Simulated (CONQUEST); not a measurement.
## ScS under changes of volume

One of the cells (16.889 Å³/atom); the others are scaled copies at fixed shape and fractional positions:

```
Sc S
1.0
     3.62840    0.00000    0.00000
     0.00000    3.62840    0.00000
     0.00000    0.00000    5.13133
Sc S
2 2
Direct
  0.00000 0.00000 0.50000
  0.50000 0.50000 0.00000
  0.00000 0.00000 0.00000
  0.50000 0.50000 0.50000
```

* Program: CONQUEST 1.3
* Functional: PBE
* Potentials or basis: PseudoDojo NC PBE, DZP, grid of 40 × 40 × 60 points
* k mesh: 7 × 7 × 5
* Occupations: fermi-dirac, width 0.05 eV
* Spin: no spin polarisation

| volume (Å³/atom) | energy over the lowest point (meV/atom) | pressure (GPa) |
| --- | --- | --- |
| 16.199 | 49.48 | 11.2 |
| 16.544 | 28.34 | 8.3 |
| 16.889 | 13.57 | 5.6 |
| 17.578 | 0.00 | 0.7 |
| 17.923 | ? | ? |

**Question.** What does the run at 17.923 Å³/atom give?

**Answer.** Energy over the lowest point 0.35 meV/atom; pressure -1.0 GPa.

Worked out: A Birch-Murnaghan fit of order 2 (a polynomial in V^(-2/3)) to the other rows has its minimum at 17.72 Å³/atom, just outside them, with B0 = V·E''(V) = 105 GPa. It gives 0.36 meV/atom at 17.923 Å³/atom, against the run's 0.35, and -dE/dV = -1.2 GPa, against -1.0.

Energies are extrapolated to zero smearing.

Caveats: the basis of atomic orbitals isn't converged, which shifts pressures, moduli and gaps; the run breaks the cell's symmetry a little.

Run times: 5 timed runs behind this (PBE equation of state) needed 63 to 73 s of wall time each (median 68 s), on one thread of Intel Xeon Platinum 8488C (Sapphire Rapids). Launch command: `Conquest`. The hosts were shared with other jobs, which can slow a run.
